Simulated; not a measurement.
Input of a run:

Contents of input.yaml:

```yaml
crystal:
  lattice:
    - [-1.8135, 1.8135, 3.7275]
    - [1.8135, -1.8135, 3.7275]
    - [1.8135, 1.8135, -3.7275]
  atoms:
    - { symbol: Ta, position: [0.0, 0.0, 0.0] }
    - { symbol: Ni, position: [0.5, 0.5, 0.0], spin: 0.79, spin_axis: [0.683, -0.352, -0.184] }
    - { symbol: Ni, position: [0.25, 0.75, 0.5], spin: 0.58, spin_axis: [-0.049, 0.155, 0.557] }
    - { symbol: Ni, position: [0.75, 0.25, 0.5], spin: 0.18, spin_axis: [0.031, -0.174, -0.035] }
hamiltonian:
  xc: pbesol
  pseudopotentials: { kind: paw }
magnetization:
  noncollinear: true
  spin_orbit: false
kpoints:
  mp_grid: { grid: [7, 7, 7] }
scf:
  occupations: { method: fermi_dirac, width: 0.05 }
output:
  forces: true
  stress: true
  eigenvalues: true
```

Potentials or basis: built-in PAW.

Command:

```console
$ dft run input.yaml --threads 2 --pin off --max-ram 5632MiB --backend cpu --events-out ev --progress --plain --runs-dir out
```

Task: What does it give for the pressure?

Result: -6.8 GPa.

Task: Estimate the band gap on the k mesh.

Result: None (metal or under the smearing width).

Task: Estimate the absolute moment.

Result: 0.00 μB per cell.

Task: Predict the net moment.

Result: 0.00 μB per cell.

Stress tensor (GPa, compression positive):
```
-6.96  0.00  0.00
 0.00 -6.96  0.00
 0.00  0.00 -6.42
```

Caveat: the PAW data sets come from PBE, with cores solved anew for the run's functional, which leaves a small shift of forces and pressure; the starting moments weren't kept. The run has no spin-orbit coupling, so splittings on Ta are missing.

Time and hardware: the PBEsol single point behind this (4 atoms in its input) needed 74 s (wall time) on 2 threads of Arm Neoverse V2, with a peak memory of 0.7 GiB. The host was shared, and the program was a development build.
